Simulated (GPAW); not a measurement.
TePd:

```xyz
4
Lattice="4.1521 0.0000 0.0000 -2.0760 3.5958 0.0000 0.0000 0.0000 5.6719" Properties=species:S:1:pos:R:3 pbc="T T T"
Te    2.0761    1.1986    4.2539
Te    0.0000    2.3972    1.4180
Pd    0.0000    0.0000    2.8359
Pd    0.0000    0.0000    0.0000
```

```yaml
Program: GPAW 26.7.0
Task: relaxation of cell and atoms
Functional: PBEsol
Dispersion: D3(BJ)+ATM
Potentials_or_basis: PAW data sets generated in the run's folder for this functional
Cutoff: 600 eV
Basis: pw
k_mesh: 5 × 5 × 3
Occupations: fermi-dirac, width 0.05 eV
Spin: no spin polarisation
```

At the start: pressure -4.7 GPa; volume 21.17 Å³/atom.

Where does the relaxation end?

Over 8 steps the energy falls by 13.4 meV/atom and the volume is 20.33 Å³/atom (-4.0 %); space group P6_3/mmc (No. 194, to 0.05 Å).

The path:
```csv
step,energy change (eV),largest force (eV/Å),pressure (GPa),volume (Å³)
1,0.0000,0.0000,-4.69,84.68
2,-0.0155,0.0000,-3.99,84.12
3,-0.0526,0.0000,0.34,81.11
4,-0.0528,0.0000,0.02,81.31
5,-0.0529,0.0000,-0.04,81.34
6,-0.0535,0.0000,-0.22,81.46
7,-0.0537,0.0000,-0.15,81.41
8,-0.0538,0.0000,-0.03,81.33
```

Final structure:
```yaml
crystal:
  lattice:
    - [4.11219, 0.00000, 0.00000]
    - [-2.05609, 3.56126, 0.00000]
    - [0.00000, 0.00000, 5.55388]
  atoms:
    - { symbol: Te, position: [0.66667, 0.33333, 0.75000] }
    - { symbol: Te, position: [0.33333, 0.66667, 0.25000] }
    - { symbol: Pd, position: [0.00000, 0.00000, 0.50000] }
    - { symbol: Pd, position: [0.00000, 0.00000, 0.00000] }
```

Caveat: the k mesh is coarse (spacing up to 0.37 Å⁻¹), so the values aren't converged; the real-space grid changes only in steps as the cell moves; pairwise dispersion overbinds metals, which lowers pressure and volume.

Timing: the GPAW run behind this (4 atoms in its input) took 7 min of wall time on one thread of Intel Xeon at 2.5 GHz (Skylake/Cascade Lake). The host was shared, so the time is rough.
